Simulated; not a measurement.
# CuO (P-1): further runs

Aim: see how the results for CuO move with the level of theory and the settings. Levels: PBEsol+U, PBE. Tasks: relaxation of cell and atoms, single point.

All numbers are computed with an electronic-structure code; they aren't measurements. Logs are shortened: lines on timing, memory, paths and dates and some standing lists are left out, and cuts for length are marked.

## 1. Starting point

The typed cell holds 4 atoms: a = 2.880 Å, b = 2.880 Å, c = 5.176 Å, α = 89.81°, β = 89.81°, γ = 89.22°.

The cell comes from a database or a generator and needn't be the stable form of this composition.

## 2. Relaxation of cell and atoms, PBEsol+U

Contents of input.yaml:

```yaml
crystal:
  lattice:
    - [2.8795009639, 0.0, 0.0]
    - [0.039072758, 2.8792794796, 0.0]
    - [0.0174953863, 0.0172449008, 5.1763391994]
  atoms:
    - { symbol: Cu, position: [0.0, 0.5, 0.0] }
    - { symbol: Cu, position: [0.5, 0.0, 0.5] }
    - { symbol: O, position: [0.99842397, 0.00167178, 0.7498871] }
    - { symbol: O, position: [0.00157603, 0.99832822, 0.2501129] }
hamiltonian:
  xc: pbesol
  pseudopotentials: { kind: paw }
  hubbard: { sites: [{ species: Cu, l: d, u_eff: 5.3 }] }
kpoints:
  mp_grid: { grid: [9, 9, 5] }
scf:
  occupations: { method: fermi_dirac, width: 0.05 }
output:
  forces: true
  stress: true
  eigenvalues: true
relax:
  f_tol: 0.01
  max_steps: 40
  cell: { stress_tol: 0.05 }
```

Potentials or basis: built-in PAW.

On the command line:

```
> dft run input.yaml --threads 2 --pin off --max-ram 5632MiB --backend cpu --events-out ev --progress --plain --runs-dir out
```

What it wrote:

```text
Warning: RAYON_NUM_THREADS=2 ignored (pool sized by the plan → 2); use --threads N
Cu: projections on atomic orbitals take those of the free atom [Ne] 3s2 3p6 3d10 4s1, of charge +0.00 (hamiltonian.pseudopotentials.projection_atoms); the dataset's partial waves leave at most 2.0e-6 of an orbital's norm unspanned inside its sphere
O: projections on atomic orbitals take those of the free atom [He] 2s2 2p4, of charge +0.00 (hamiltonian.pseudopotentials.projection_atoms); the dataset's partial waves leave at most 1.9e-8 of an orbital's norm unspanned inside its sphere
Engine: dft, aarch64-unknown-linux-gnu
Pseudopotentials: kind: paw
Pseudopotential: Cu, paw, valence charge 19, recommended cutoff 420 eV (normal), Cu.paw
Pseudopotential: O, paw, valence charge 6, recommended cutoff 420 eV (normal), O.paw
Functional definition: PBEsol
  exchange = pbesol_x
  correlation = pbesol_c
Crystal: 4 atoms, lattice volume = 42.916 Å³
Basis set: ecut = 420 eV, 827 PW (Γ), exchange–correlation on 40×40×72 points (8 copies of the dense FFT grid, shifted against one another)
Bands: 30, of which v1, the nominal top of the filled ones, is band 25 counted from 1 (24 counted from 0)
Symmetry: 2 space group operations
Space group: P-1 (ITA 2), of the structure as read, at distance tolerance 3.5e-5 Å
k-points: 203 of 405
Non-local potential: Cu, projectors of the file, l = 0: 3, l = 1: 2, l = 2: 3, l = 3: 1
Non-local potential: O, projectors of the file, l = 0: 2, l = 1: 2, l = 2: 1
PAW form: soft (Blöchl's): semilocal exchange-correlation on the pseudo side does not see the compensation charge
PAW frozen core: Cu, regenerated for the run's functional, and the local potential with it (the file was generated under x = pbe(κ = 0.804, μ = 0.2195149727645171), c = pbe(β = 0.06672455060314922))
PAW frozen core: O, regenerated for the run's functional, and the local potential with it (the file was generated under x = pbe(κ = 0.804, μ = 0.2195149727645171), c = pbe(β = 0.06672455060314922))
PAW one-centre angular grid: Cu, 590 points (default); XC on 64 Gauss nodes
PAW one-centre angular grid: O, 110 points (default); XC on 64 Gauss nodes
Initial density: superposition of atomic densities (chi_scale 0.1, normalization cell, long waves of neutral atoms under a Hubbard term (reshape's long-wave potential 0.00 eV rms, cloud 1.98 Å wide))
Initial wavefunctions: pseudopotential atomic-orbital guess
Functional: x = pbesol(κ = 0.804, μ = 0.12345679012345678), c = pbesol(β = 0.046)
SCF iter   1: F=—  HF=-14294.002240 eV  |F-HF|=—  |Δ(HF+E_count)|=         —  Δρ=8.12e-2  dr2=1.97e0  ethr=3.10e-3  ⟨swp⟩=5.3  Hψ=21219  notcnv=0
preconditioner: auto → Kerker (q_TF=auto, 2.799 Å⁻¹)  [metal: Δε(μ)=0.013 eV  Ē_g=12.610 eV  σ=0.050 eV  W_gap=0.06  n_scr=16 (ndim 8)  ℏωp=33.1 eV  f_vac=0.004  D(μ)=1.89/eV (n_scr^D=16)]
SCF iter   2: F=—  HF=-14294.036455 eV  |F-HF|=—  |Δ(HF+E_count)|=   3.42e-2  Δρ=6.31e-2  dr2=7.20e-1  ethr=3.10e-3  ⟨swp⟩=2.0  Hψ=10857  notcnv=0  defer=2
SCF iter   3: F=—  HF=-14294.047359 eV  |F-HF|=—  |Δ(HF+E_count)|=   1.09e-2  Δρ=2.04e-2  dr2=4.43e-2  ethr=1.44e-3  ⟨swp⟩=2.1  Hψ=11326  notcnv=0
SCF iter   4: F=—  HF=-14294.209054 eV  |F-HF|=—  |Δ(HF+E_count)|=   1.62e-1  Δρ=2.42e-2  dr2=1.37e-1  ethr=8.86e-5  ⟨swp⟩=2.0  Hψ=11807  notcnv=0
SCF iter   5: F=—  HF=-14294.192812 eV  |F-HF|=—  |Δ(HF+E_count)|=   1.62e-2  Δρ=2.65e-3  dr2=1.91e-3  ethr=8.86e-5  ⟨swp⟩=2.1  Hψ=11990  notcnv=0
SCF iter   6: F=—  HF=-14294.195898 eV  |F-HF|=—  |Δ(HF+E_count)|=   3.09e-3  Δρ=5.93e-3  dr2=1.06e-2  ethr=3.82e-6  ⟨swp⟩=2.0  Hψ=11724  notcnv=0
SCF iter   7: F=—  HF=-14294.194917 eV  |F-HF|=—  |Δ(HF+E_count)|=   9.80e-4  Δρ=1.17e-3  dr2=3.61e-4  ethr=3.82e-6  ⟨swp⟩=2.0  Hψ=9288  notcnv=0
SCF iter   8: F=—  HF=-14294.195024 eV  |F-HF|=—  |Δ(HF+E_count)|=   1.07e-4  Δρ=2.15e-4  dr2=2.22e-5  ethr=7.22e-7  ⟨swp⟩=2.3  Hψ=9001  notcnv=0
SCF iter   9: F=—  HF=-14294.195036 eV  |F-HF|=—  |Δ(HF+E_count)|=   1.19e-5  Δρ=8.85e-5  dr2=3.24e-6  ethr=4.45e-8  ⟨swp⟩=2.3  Hψ=9059  notcnv=0
SCF iter  10: F=—  HF=-14294.195037 eV  |F-HF|=—  |Δ(HF+E_count)|=   5.25e-7  Δρ=3.15e-5  dr2=3.32e-7  ethr=6.49e-9  ⟨swp⟩=2.1  Hψ=8957  notcnv=0
SCF iter  11: F=—  HF=-14294.195037 eV  |F-HF|=—  |Δ(HF+E_count)|=  2.69e-10  Δρ=2.21e-5  dr2=1.61e-7  ethr=2.00e-10  ⟨swp⟩=4.1  Hψ=20494  notcnv=0
SCF iter  12: F=-14294.195037 eV  HF=-14294.195037 eV  |F-HF|=1.12e-9  |Δ(HF+E_count)|=   1.43e-8  Δρ=1.74e-6  dr2=1.38e-9  ethr=2.00e-10  ⟨swp⟩=3.9  Hψ=17670  notcnv=0
[... 68 lines left out ...]
SCF iter   9: F=—  HF=-14294.201176 eV  |F-HF|=—  |Δ(HF+E_count)|=  7.04e-10  Δρ=5.84e-7  dr2=1.24e-10  ethr=5.83e-12  ⟨swp⟩=2.5  Hψ=9078  notcnv=0
SCF iter  10: F=-14294.201176 eV  HF=-14294.201176 eV  |F-HF|=3.64e-12  |Δ(HF+E_count)|=  9.09e-12  Δρ=1.74e-7  dr2=5.95e-12  ethr=1.00e-12  ⟨swp⟩=4.0  Hψ=18769  notcnv=0
SCF 6 converged in 10 iterations: F = -14294.201176 eV  dr2 = 5.95e-12
relax step   6: F+E_penalty+E_count = -14294.20117627 eV  Δ(F+E_penalty+E_count) = +2.312e-5 eV  max|allowed force component| = 7.608e-4 eV/Å  Δτ_max = 0.0004 Å  P = -0.011 GPa  Ω = 43.422 Å³  energy of the carried Pulay correction = -1.965e-4 eV  (10 SCF iters, accepted)
iter 1 solved again at ethr=8.06e-8 eV; its pass at ethr=3.10e-3 eV (dr2=4.03e-5 eV) is discarded
SCF iter   1: F=—  HF=-14294.201339 eV  |F-HF|=—  |Δ(HF+E_count)|=         —  Δρ=1.73e-5  dr2=1.37e-8  ethr=8.06e-8  ⟨swp⟩=3.0  Hψ=37639  notcnv=0
preconditioner: auto → LDOS  [metal: Δε(μ)=0.065 eV  Ē_g=12.208 eV  σ=0.050 eV  W_gap=0.31  n_scr=16 (ndim 8)  ℏωp=32.9 eV  f_vac=0.041  D(μ)=2.20/eV (n_scr^D=16)  β→1.0]
SCF iter   2: F=—  HF=-14294.201340 eV  |F-HF|=—  |Δ(HF+E_count)|=   1.13e-6  Δρ=7.68e-6  dr2=9.59e-9  ethr=2.74e-11  ⟨swp⟩=2.1  Hψ=11256  notcnv=0
SCF iter   3: F=—  HF=-14294.201340 eV  |F-HF|=—  |Δ(HF+E_count)|=   5.42e-9  Δρ=9.30e-6  dr2=1.64e-8  ethr=1.92e-11  ⟨swp⟩=2.0  Hψ=11189  notcnv=0
SCF iter   4: F=—  HF=-14294.201340 eV  |F-HF|=—  |Δ(HF+E_count)|=   4.98e-9  Δρ=2.18e-6  dr2=5.54e-10  ethr=1.92e-11  ⟨swp⟩=2.0  Hψ=10859  notcnv=0
SCF iter   5: F=—  HF=-14294.201340 eV  |F-HF|=—  |Δ(HF+E_count)|=  7.49e-10  Δρ=2.81e-6  dr2=2.30e-9  ethr=1.11e-12  ⟨swp⟩=2.0  Hψ=10663  notcnv=0
SCF iter   6: F=—  HF=-14294.201340 eV  |F-HF|=—  |Δ(HF+E_count)|=  2.35e-10  Δρ=5.62e-7  dr2=7.24e-11  ethr=1.11e-12  ⟨swp⟩=2.0  Hψ=9126  notcnv=0
SCF iter   7: F=-14294.201340 eV  HF=-14294.201340 eV  |F-HF|=5.46e-12  |Δ(HF+E_count)|=  5.46e-12  Δρ=1.41e-7  dr2=4.87e-12  ethr=1.00e-12  ⟨swp⟩=4.0  Hψ=18782  notcnv=0
SCF 7 converged in 7 iterations: F = -14294.201340 eV  dr2 = 4.87e-12
relax step   7: F+E_penalty+E_count = -14294.20133998 eV  Δ(F+E_penalty+E_count) = -1.637e-4 eV  max|allowed force component| = 7.440e-4 eV/Å  Δτ_max = 0.0000 Å  P = -0.008 GPa  Ω = 43.422 Å³  stress off target by 4.15e-2 GPa  SCF on the basis re-selected at this cell (its energy is not comparable with the rows above)  (7 SCF iters)
basis re-selected at this cell: Δ(F+E_penalty+E_count) = -1.637e-4 eV, ΔP = +0.003 GPa vs the last step (what re-selecting the basis moved, of the pressure what is left beyond the Pulay correction that the steps carried, after the strain that the cell walked since its last selection, with what the two solves' SCF thresholds leave and, on support functions, any second-order correction that the steps lacked; it is no measure of the basis error at this ecutwfc). This SCF's stress stands 4.15e-2 GPa from its target on what of the cell is left free (relax.cell.stress_tol is 5.00e-2 GPa) and its largest allowed force component is 7.44e-4 eV/Å (relax.f_tol is 1.00e-2 eV/Å): within both
SCF converged after 7 iterations
Free energy (F): -14294.201340 eV
Harris-Foulkes:  -14294.201340 eV  (|F-HF|=5.46e-12)
Internal energy: -14294.183220 eV  (E = F + TS)
E sigma→0 (E₀):  -14294.192280 eV
Entropy (-TS):   -0.018120 eV (-4.530 meV/atom)
Fermi energy:    10.475676 eV
--- Per-component energies (eV) ---
  E_band       = -946.047404
  E_kinetic    = 942.911064
  E_local      = -10106.121860  (includes V_loc(G=0)·N_el)
  E_nonlocal   = 890.716966
  E_hartree    = 4381.875241
  E_xc         = -319.806737
  E_vxc        = -412.586859  (∫ρ·V_xc dr)
  E_hubbard    = 2.143339  (on-site DFT+U / exact-exchange correction)
  E_vhub       = -46.140927  (the Hubbard potential's part of the band-sum identity)
  E_paw        = -3561.886962  (= ΣΔE_a)
  E_vpaw       = -978.581943  (= ΣTr[D̂ρ^β])
  E_aug_tail   = 0.005482  (compensation charges beyond the density's cutoff)
  E_ewald      = -6524.502733
  E_core_change = 0.482980  (= ΣΔE_core)
  E_smearing   = -0.018120  (= −TS)
  E_closure    = 0.000000  (closes the sum)
  Σ components = -14294.201340   (vs F -14294.201340, Δ=0.00e0)
--- Forces (eV/Å), atoms counted from 1 ---
  atom   1  Cu     0.00000000     0.00000000     0.00000000
  atom   2  Cu     0.00000000     0.00000000     0.00000000
  atom   3  O      0.00053534    -0.00074403     0.00067116
  atom   4  O     -0.00053534     0.00074403    -0.00067116
  max |Σ_I F_I| component: 0.00e0 eV/Å
--- Stress (GPa, compression-positive) ---
       -0.006439      -0.030051      -0.003763
       -0.030051      -0.014941      -0.002103
       -0.003763      -0.002103      -0.001453
  P = ⅓ Tr σ = -0.0076 GPa (-0.076 kbar)
--- Band table (eV; the first three rows and the last of 203) ---
  k-point 0: bands = ["-100.7532", "-100.7520", "-58.4015", "-58.4005", "-58.3870", "-58.3804", "-58.0933", "-58.0927", "-9.1043", "-7.6616", "2.0118", "4.6054", "4.6227", "5.4328", "5.6625", "5.9713", "6.5779", "6.6776", "6.6919", "6.7019", "7.3278", "7.3297", "7.6702", "8.2994", "11.2183", "11.2410", "12.2251", "17.0123", "18.3307", "24.2687"]
  k-point 1: bands = ["-100.7530", "-100.7519", "-58.4015", "-58.4005", "-58.3864", "-58.3810", "-58.0933", "-58.0927", "-8.9895", "-7.8302", "2.3857", "4.6606", "4.6757", "5.3172", "5.6921", "5.8504", "6.2804", "6.2833", "6.5874", "6.6682", "7.5910", "7.8218", "7.8294", "7.8986", "11.0486", "11.0689", "12.7624", "16.0838", "19.5878", "24.3852"]
  k-point 2: bands = ["-100.7528", "-100.7519", "-58.4015", "-58.4005", "-58.3849", "-58.3826", "-58.0933", "-58.0927", "-8.6708", "-8.2326", "3.3626", "4.5527", "4.7780", "4.7850", "5.7486", "5.7759", "5.8735", "5.8745", "6.6122", "6.6431", "7.4422", "7.4641", "8.3928", "8.3986", "10.7232", "10.7330", "13.8101", "14.9223", "21.6060", "23.7050"]
  k-point 202: bands = ["-100.7527", "-100.7519", "-58.4150", "-58.4014", "-58.3829", "-58.3820", "-58.1034", "-58.0938", "-8.3743", "-7.6521", "3.3797", "3.4517", "4.5108", "4.6808", "5.6306", "6.0242", "6.1430", "6.2981", "6.4861", "6.5848", "6.9918", "7.5652", "7.8568", "8.3739", "10.3821", "11.0270", "15.0381", "16.4956", "18.6343", "21.5131"]
Occupation matrices written to <dir>
--- Relaxed structure (5 steps of the walk, 5 accepted, 2 SCFs on fresh bases) ---
  F+E_penalty+E_count = -14294.20133998 eV   max|allowed force component| = 7.440e-4 eV/Å   (the final SCF, on the basis selected at the relaxed cell)
  cell:  # Å, volume = 43.4220 Å³
    - [2.9128311379359944, -0.007317061889684639, -0.0008761747104894181]
    - [0.03220852542167317, 2.9128453946252586, -0.0007737859536097585]
    - [0.016079017530970453, 0.01603234443652801, 5.117574088113]
  atoms:
    - { symbol: Cu, position: [-1.6644197413547002e-19, 0.5, 0.0] }
    - { symbol: Cu, position: [0.5000000000000001, 4.336808689942018e-19, 0.5] }
    - { symbol: O, position: [0.9988058604645007, 0.001233848239667698, 0.7499942765430367] }
    - { symbol: O, position: [0.0011941395354989018, 0.998766151760332, 0.2500057234569633] }
```

It took 71 s on 2 threads of Arm Neoverse V1, shared host; peak memory 0.63 GiB.

Results:

* Free energy: -14294.2013 eV
* Relaxed volume: 10.86 Å³/atom
* Relaxed cell: a = 2.913 Å, b = 2.913 Å, c = 5.118 Å, α = 89.83°, β = 89.84°, γ = 89.51°
* Space group after relaxing (to 0.05 Å): P4_2/mmc (No. 131)
* Energy gained by relaxing: 1.6 meV/atom
* Ionic steps: 7
* Pressure after relaxing: 0.0 GPa
* Band gap on the k mesh: none (metal or under the smearing width)

The path:
```tsv
step	energy change (eV)	largest force (eV/Å)	volume (Å³)
1	0.0000	0.0097	42.92
2	-0.0035	0.0069	43.16
3	-0.0039	0.0035	43.38
4	-0.0063	0.0034	43.38
5	-0.0062	0.0018	43.41
6	-0.0061	0.0012	43.42
7	-0.0063	0.0011	43.42
```

Final structure:
```
CELL_PARAMETERS angstrom
2.91283 -0.00732 -0.00088
0.03221 2.91285 -0.00077
0.01608 0.01603 5.11757
ATOMIC_POSITIONS crystal
Cu 0.00000 0.50000 0.00000
Cu 0.50000 0.00000 0.50000
O 0.99881 0.00123 0.74999
O 0.00119 0.99877 0.25001
```

Eigenvalues of the final occupation matrices:
```csv
site,spin,trace,eigenvalues
site 1,1,4.76,0.80 0.97 0.99 0.99 1.00
site 2,1,4.76,0.80 0.97 0.99 0.99 1.00
```

Caveat: the plane-wave basis is chosen anew once the cell has moved, so the energies of steps on either side of that aren't comparable; the pressure holds a Pulay correction of +0.7 GPa for the finite cutoff; the run has no spin polarisation; U without spin polarisation on a metal has little footing; the PAW data sets come from PBE, with cores solved anew for the run's functional, which leaves a small shift of forces and pressure.

## 3. Single point, PBE

Edit input.yaml of step 2 so:

```diff
@@ -11,5 +11,4 @@
 hamiltonian:
-  xc: pbesol
+  xc: pbe
   pseudopotentials: { kind: paw }
-  hubbard: { sites: [{ species: Cu, l: d, u_eff: 5.3 }] }
 kpoints:
@@ -18,2 +17,4 @@
   occupations: { method: fermi_dirac, width: 0.05 }
+basis:
+  ecutwfc: "250 eV"
 output:
@@ -22,5 +23 @@
   eigenvalues: true
-relax:
-  f_tol: 0.01
-  max_steps: 40
-  cell: { stress_tol: 0.05 }
```

Potentials or basis: built-in PAW.

On the command line:

```
> dft run input.yaml --threads 2 --pin off --max-ram 5632MiB --backend cpu --events-out ev --progress --plain --runs-dir out
```

Wall time 4.3 s (2 threads of Arm Neoverse V1, shared host); peak memory 0.37 GiB.

Results (log left out):

```
Free energy            : -14374.2316 eV
Pressure               : 3.7 GPa
Largest force          : 0.013 eV/Å
Band gap on the k mesh : none (metal or under the smearing width)
```

Forces on the atoms (eV/Å):
```
Cu   0.000  0.000  0.000
Cu   0.000  0.000  0.000
O    0.004 -0.005  0.011
O   -0.004  0.005 -0.011
```

Stress tensor (GPa, compression positive):
```
 6.36 -0.23 -0.11
-0.23  6.30 -0.09
-0.11 -0.09 -1.50
```

Levels at points of the mesh, in eV from the Fermi level:
| k point | band 22 | band 23 | band 24 | band 25 | band 26 | band 27 | band 28 | band 29 |
| --- | --- | --- | --- | --- | --- | --- | --- | --- |
| (0.00, 0.00, 0.00) | -2.55 | -2.46 | -2.16 | 0.54 | 0.58 | 1.55 | 6.41 | 7.57 |

Caveat: the pressure holds a Pulay correction of +174.5 GPa for the finite cutoff; the run has no spin polarisation; semilocal functionals often make such compounds metallic where correlation or magnetic order opens a gap, which also shifts bond lengths; the cutoff lies under the one recommended for these potentials.
